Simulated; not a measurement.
# Ga2Pt: the cost of one run

Computed with an electronic-structure code (DFT PBE, scalar-relativistic, plane waves, PAW, unless a step's input says otherwise).

2 further runs of the same task are left out: 2 set aside as unsound or not needed.

**1. The structure to begin with**

The structure is cubic, space group Fm-3m (No. 225). The conventional cell has a = 6.008 Å, b = 6.008 Å, c = 6.008 Å, α = 90.00°, β = 90.00°, γ = 90.00°. Ga (site symmetry -43m) has 4 Pt at 2.60 Å as nearest neighbours. Pt (site symmetry m-3m) has 8 Ga at 2.60 Å as nearest neighbours.

Structure file:

```
CELL_PARAMETERS angstrom
0.00000 3.00409 3.00409
3.00409 0.00000 3.00409
3.00409 3.00409 0.00000
ATOMIC_POSITIONS crystal
Ga 0.25000 0.25000 0.25000
Ga 0.75000 0.75000 0.75000
Pt 0.00000 0.00000 0.00000
```

It is the result of an earlier relaxation at this level (volume 18.07 Å³/atom; gap on the mesh: none (metal)).

**2. The bulk in the cell of the plane**

input.yaml

```yaml
crystal:
  lattice:
    - [4.2484265338, 0.0, 0.0]
    - [-2.1242132669, 3.6792453044, 0.0]
    - [2.1242132669, 1.2264151015, 3.4688257392]
  atoms:
    - { symbol: Ga, position: [0.5, 0.75, 0.75] }
    - { symbol: Ga, position: [0.5, 0.25, 0.25] }
    - { symbol: Pt, position: [0.0, 0.0, 0.0] }
basis:
  ecutwfc: 420
kpoints:
  mp_grid: { grid: [9, 9, 10] }
hamiltonian:
  xc: pbe
scf:
  occupations: { method: gaussian, width: 0.1 }
output:
  forces: true
  stress: true
  eigenvalues: true
```

Run with:

```bash
> dft run input.yaml --threads 4 --pin off --max-ram 10240MiB --backend cpu --events-out ev --progress --plain --runs-dir out
```

What time and memory should one allow on 4 threads of Arm Neoverse V1, shared host?

About 3.8 s, with a peak of 0.54 GiB.
